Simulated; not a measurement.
**Ti (P6_3/mmc): relaxations under a series of pressures, by script**

A script is to give relaxations under a series of pressures; the system is Ti (P6_3/mmc).

Program: an electronic-structure code through its Python package. Level of theory: DFT PBE, plane waves, PAW. These are calculated values, not measurements.

**Measured values to compare with.**

From “Impact of oxygen ordering on titanium lattice parameters”, 2024, arxiv:2402.07147, for a bulk crystal of Ti at 298 K: lattice constant a 2.9536 ± 0.0001 Å; lattice constant c 4.685 ± 0.0001 Å.

How close the calculation comes is told below.

### Step 1. The system

It takes space group P6_3/mmc (No. 194, hexagonal). The conventional cell has a = 2.950 Å, b = 2.950 Å, c = 4.680 Å, α = 90.00°, β = 90.00°, γ = 120.00°. Ti (site symmetry -6m2) has 12 Ti at 2.89 to 2.95 Å as nearest neighbours.

ti.cif, read by the script:

```cif
data_Ti
_cell_length_a 2.950000
_cell_length_b 2.950000
_cell_length_c 4.680000
_cell_angle_alpha 90.00000
_cell_angle_beta 90.00000
_cell_angle_gamma 120.00000
_symmetry_space_group_name_H-M 'P 1'
_symmetry_Int_Tables_number 1
loop_
_symmetry_equiv_pos_as_xyz
'x, y, z'
loop_
_atom_site_label
_atom_site_type_symbol
_atom_site_fract_x
_atom_site_fract_y
_atom_site_fract_z
Ti1 Ti    0.333333    0.666667    0.250000
Ti2 Ti    0.666667    0.333333    0.750000
```

### Step 2. The script

The input, compress.py:

```python
"""Volume and enthalpy of Ti against pressure."""

import warnings

import dft as az
from ase.io import read
import numpy as np
import pandas as pd

def edges_and_angles(cell):
    cell = np.asarray(cell)
    a, b, c = np.linalg.norm(cell, axis=1)
    cosines = cell[1] @ cell[2] / (b * c), cell[0] @ cell[2] / (a * c), cell[0] @ cell[1] / (a * b)
    return (a, b, c, *np.degrees(np.arccos(cosines)))

warnings.simplefilter("ignore", az.DeckWarning)

atoms = read("ti.cif")
xtal = az.Crystal.from_ase(atoms)

setup = (
    xtal.calculation()
    .functional("PBE")
    .pseudopotentials("paw")
    .kpoints(11, 11, 6)
    .occupations(az.OccupationsMethod.COLD, width=0.1)
    .scf(tolerance=1e-09)
)

# H = F + PV, with 1 GPa A^3 = 1/160.21766 eV
rows = []
for pressure in [0, 5, 10, 20]:
    res = setup.relax(cell=True, pressure=pressure, force_tolerance=0.01).run()
    cell = res.lattice.cell_ang
    n_atoms = len(res.lattice.sites)
    volume = abs(np.linalg.det(cell)) / n_atoms
    enthalpy = res.report["free_energy_ev"] / n_atoms + pressure * volume / 160.21766
    rows.append((pressure, volume, enthalpy, *edges_and_angles(cell)))
    print(f"{pressure} GPa done: {volume:.4f} A^3/atom")

table = pd.DataFrame(rows, columns=["P_GPa", "V_A3_atom", "H_eV_atom", "a", "b", "c", "alpha", "beta", "gamma"])
print(table.round(4).to_string(index=False))
p, v = np.array([row[0] for row in rows], float), np.array([row[1] for row in rows])
print("mean bulk modulus between rows (GPa):", np.round(-np.diff(p) / np.diff(np.log(v)), 1))
```

### Step 3. The calls as engine input

The package turns the script's settings into the engine's input (first run):

```yaml
crystal:
  lattice:
    - [2.95, 0.0, 0.0]
    - [-1.4749999999999994, 2.5547749411640943, 0.0]
    - [0.0, 0.0, 4.68]
  atoms:
    - { symbol: Ti, position: [0.333333, 0.666667, 0.25] }
    - { symbol: Ti, position: [0.666667, 0.333333, 0.75] }
kpoints:
  mp_grid:
    grid: [11, 11, 6]
hamiltonian:
  xc: pbe
  pseudopotentials:
    kind: paw
scf:
  convergence:
    dr2_threshold: 1.0e-09
  occupations:
    method: cold
    width: 0.1
relax:
  f_tol: 0.01
  cell:
    p_target: 0.0
```

### Step 4. Running it

Launch:

```console
python compress.py
```

The program printed:

```text
0 GPa done: 17.3904 A^3/atom
5 GPa done: 16.6738 A^3/atom
10 GPa done: 16.0739 A^3/atom
20 GPa done: 15.1066 A^3/atom
 P_GPa  V_A3_atom  H_eV_atom      a      b      c  alpha  beta  gamma
     0    17.3904 -2499.6657 2.9365 2.9365 4.6575   90.0  90.0  120.0
     5    16.6738 -2499.1345 2.8956 2.8956 4.5925   90.0  90.0  120.0
    10    16.0739 -2498.6237 2.8599 2.8599 4.5386   90.0  90.0  120.0
    20    15.1066 -2497.6517 2.7997 2.7997 4.4509   90.0  90.0  120.0
mean bulk modulus between rows (GPa): [118.8 136.5 161.1]
```

Wall time 38 s (1 thread of Arm Neoverse V1, shared host); peak memory 0.49 GiB.

### Step 5. What each run gave

One row for each of the 4 runs:

```csv
run,pressure asked (GPa),energy from run 1 (meV/atom),final volume (Å³/atom),pressure (GPa),SCF cycles in all,CPU time (s)
1,0,0.00,17.39,0.00,22,7.9
2,5,10.87,16.67,5.02,30,9.9
3,10,38.78,16.07,10.03,30,9.9
4,20,128.23,15.11,20.04,26,8.4
```

Energies are free energies F = E - TS of the smeared occupations. 

### Step 6. How the relaxation of run 1 went

Step by step:

```csv
step,energy from step 1 (eV/cell),largest force component (eV/Å),pressure (GPa),volume (Å³)
1,0.0000,0.0000,-1.51,35.27
2,0.0012,0.0000,1.96,34.19
3,-0.0024,0.0000,-0.04,34.79
4,-0.0024,0.0000,0.00,34.78
5,-0.0023,0.0000,0.00,34.78
```

Step 1 is the start. Step 5 repeats the geometry before it on a plane-wave basis chosen anew for that cell, so its energy need not be comparable with the rows above. Step 2 was tried and not accepted.

«Before» is this run's own start.

|  | before | after | change |
| --- | --- | --- | --- |
| a (Å) | 2.950 | 2.936 | -0.5 % |
| b (Å) | 2.950 | 2.936 | -0.5 % |
| c (Å) | 4.680 | 4.658 | -0.5 % |
| volume (Å³/atom) | 17.64 | 17.39 | -1.4 % |
| shortest distance (Å) | 2.894 | 2.881 | -0.5 % |
| space group (0.01 Å) | P6_3/mmc | P6_3/mmc | same |

Forces and stress were held to the start's 24 operations: a distortion of lower symmetry was not tested.

### Step 7. The relaxation of run 4, step by step

Step by step:

| step | E - E(step 1) (eV/cell) | largest force component (eV/Å) | pressure (GPa) | volume (Å³) |
| --- | --- | --- | --- | --- |
| 1 | 0.0000 | 0.0000 | -1.51 | 35.27 |
| 2 | 0.2278 | 0.0000 | 18.79 | 30.42 |
| 3 | 0.2579 | 0.0000 | 20.22 | 30.17 |
| 4 | 0.2531 | 0.0000 | 20.00 | 30.21 |
| 5 | 0.2541 | 0.0000 | 20.04 | 30.21 |

Step 1 is the start. Step 5 repeats the geometry before it on a plane-wave basis chosen anew for that cell, so its energy need not be comparable with the rows above.

«Before» is this run's own start.

|  | before | after | change |
| --- | --- | --- | --- |
| a (Å) | 2.950 | 2.800 | -5.1 % |
| b (Å) | 2.950 | 2.800 | -5.1 % |
| c (Å) | 4.680 | 4.451 | -4.9 % |
| volume (Å³/atom) | 17.64 | 15.11 | -14.3 % |
| shortest distance (Å) | 2.894 | 2.751 | -5.0 % |
| space group (0.01 Å) | P6_3/mmc | P6_3/mmc | same |

The run keeps the 24 symmetry operations of the start, so it could not have lowered the symmetry.

Under a set pressure the enthalpy E + pV is minimised, so E itself may rise.

### Step 8. Results

| quantity | value |
| --- | --- |
| bulk modulus between neighbouring pressures | 118.8 to 161.1 GPa |
| runs compared | 4 |
| range of energy | 128.23 meV/atom |

The crystal stiffens as it is compressed. The volume falls from 17.39 Å³ an atom at 0 GPa to 15.11 at 20 GPa, by 13.1 %. Between 0 and 5 GPa, -V dP/dV is about 119 GPa, a mean over that step. Measured lattice constant a of Ti: 2.9536 Å (298 K; “Impact of oxygen ordering on titanium lattice parameters”, 2024, arxiv:2402.07147). This calculation gives 2.936 Å (-0.6 %). 4 values of this kind are on record (2.9536 to 2.9646 Å); this one was drawn at random, colder ones first, those with a stated uncertainty first. A measured lattice constant c of Ti is 4.685 Å (298 K; “Impact of oxygen ordering on titanium lattice parameters”, 2024, arxiv:2402.07147); the calculated 4.658 Å misses it by -0.6 %. 4 values of this kind are on record (4.685 to 4.7036 Å); this one was drawn at random, colder ones first, those with a stated uncertainty first. That is the cell relaxed with PBE, without thermal expansion or zero-point motion. In run 1, over 2 moves the cell shrank by 1.4 % in volume, and the space group stayed P6_3/mmc. In run 4, over 3 moves the cell shrank by 14.3 % in volume under the 20 GPa asked, and the space group stayed P6_3/mmc. What to keep in mind:
- At a fixed pressure a relaxation lowers the enthalpy F + PV, while F alone can rise.
- For a metal this k-point mesh is coarse: on a finer one energies can move by several to tens of meV an atom and pressures by half a GPa or more, differences at one mesh by less.
- The program warned that this SCF threshold is loose for forces or stresses.
- Symmetry holds the cell in this phase, so another phase that may be stable under pressure is not reached.
